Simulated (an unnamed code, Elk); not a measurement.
**Do Elk and the unnamed code agree on NaCl (Fm-3m)?**

```
CELL_PARAMETERS angstrom
0.00000 2.81000 2.81000
2.81000 0.00000 2.81000
2.81000 2.81000 0.00000
ATOMIC_POSITIONS crystal
Na 0.00000 0.00000 0.00000
Cl 0.50000 0.50000 0.50000
```

Cell and positions are as listed in the database, not relaxed. Both programs use LDA, scalar-relativistic bands, a 8×8×8 mesh for the density and a 16×16×16 mesh for the levels. Elk 11.2.3 with local patches: APW+lo, RKmax 7.5, extra and conduction local orbitals on the fine mesh. The unnamed code: LAPW with a basis error target of 1 meV/atom.

(1) Elk gives a gap of 4.743 eV and a least direct gap of 4.743 eV on the mesh. What does the unnamed code give?

(2) How do the interband spectra along x compare, as means of ε₂ over windows of 3 eV (independent particles; Gaussian lines of σ = 0.15 eV in the unnamed code, Lorentzian lines of half width 0.11 eV in Elk)?

(3) How do the band masses at Γ compare (mₑ, negative for holes; Cartesian directions; Elk from fits to levels on short lines; the unnamed code from band slopes)?

Results:

(1) 4.734 and 4.734 eV: differences of -9 and -9 meV.

(2) 

```tsv
window (eV)	Elk	unnamed code	unnamed code/Elk
3 to 6	0.30	0.27	0.88
6 to 9	2.82	2.93	1.04
9 to 12	3.69	3.80	1.03
12 to 15	1.29	1.25	0.97
15 to 18	0.68	0.67	0.98
18 to 21	0.42	0.42	0.99
21 to 24	0.15	0.14	0.94
24 to 27	0.08	0.08	–
```

Lorentzian tails move some weight between windows, most of all next to a gap or a strong peak.

(3) 

```
      side  direction  branch from the edge     Elk  unnamed
   valence        100                     3  -0.578  -0.575
   valence        100                     2   -2.67   -2.65
   valence        100                     1   -2.67   -2.65
conduction        100                     1   0.379   0.378
   valence        110                     3  -0.504  -0.502
   valence        110                     2   -2.67   -2.65
   valence        110                     1   -8.27   -8.16
conduction        110                     1   0.379   0.378
   valence        111                     3  -0.484  -0.481
   valence        111                     2   -4.86   -4.82
   valence        111                     1   -4.86   -4.82
conduction        111                     1   0.379   0.378
```

Caveats: semilocal gaps are low, and what follows the gap (onsets, screening, light masses) shifts with it; the listed cell is idealised, measured hot or off later refinements; without spin-orbit coupling, bands that meet at the valence top are not the light and heavy holes of experiment.

Cost (inputs of 2 atoms), wall time on one thread of Arm Neoverse V1: LDA band structure in the unnamed code, 1.7 min. The hosts were shared, so the times are rough. The unnamed code was a development build.
